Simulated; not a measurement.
The system is SnSb.

```xyz
2
Lattice="3.8033 0.0000 0.0000 0.0000 3.8033 0.0000 0.0000 0.0000 3.8033" Properties=species:S:1:pos:R:3 pbc="T T T"
Sb    0.0000    0.0000    0.0000
Sn    1.9017    1.9017    1.9017
```

Measurements of this composition are mostly on another form, of space group No. 166.

```yaml
Program: an electronic-structure code
Task: relaxation of cell and atoms
Functional: LDA
Potentials_or_basis: all-electron LAPW, scalar-relativistic
Basis_error_allowed: 0.001 eV/atom
k_mesh: 7 × 7 × 7
Occupations: fermi-dirac, width 0.02 eV
Spin: no spin polarisation
```

At the start: volume 27.51 Å³/atom.

**Question.** How do energy, volume and symmetry change on relaxing?

**Answer.** Over 5 steps the energy falls by 24.1 meV/atom and the volume is 25.60 Å³/atom (-6.9 %); space group Pm-3m (No. 221, to 0.05 Å).

The path:
```
step  energy change (eV)  largest force (eV/Å)  volume (Å³)
   1              0.0000                0.0000        55.02
   2             -0.0465                0.0000        50.55
   3             -0.0480                0.0000        51.35
   4             -0.0481                0.0000        51.19
   5             -0.0481                0.0000        51.19
```

Final structure:
```
Sb Sn
1.0
     3.71309    0.00000    0.00000
     0.00000    3.71309    0.00000
     0.00000    0.00000    3.71309
Sb Sn
1 1
Cartesian
  0.0000 0.0000 0.0000
  1.8565 1.8565 1.8565
```

The LDA cell relaxation behind this (2 atoms in its input) took 20 s of wall time on one thread of Arm Neoverse V1, with a peak memory of 0.28 GiB. Command: `dft run input.yaml --threads 1 --pin off --max-ram 3072MiB --backend cpu --events-out ev --progress --plain --runs-dir out`. The host was shared, so the time is rough. The program was a development build.
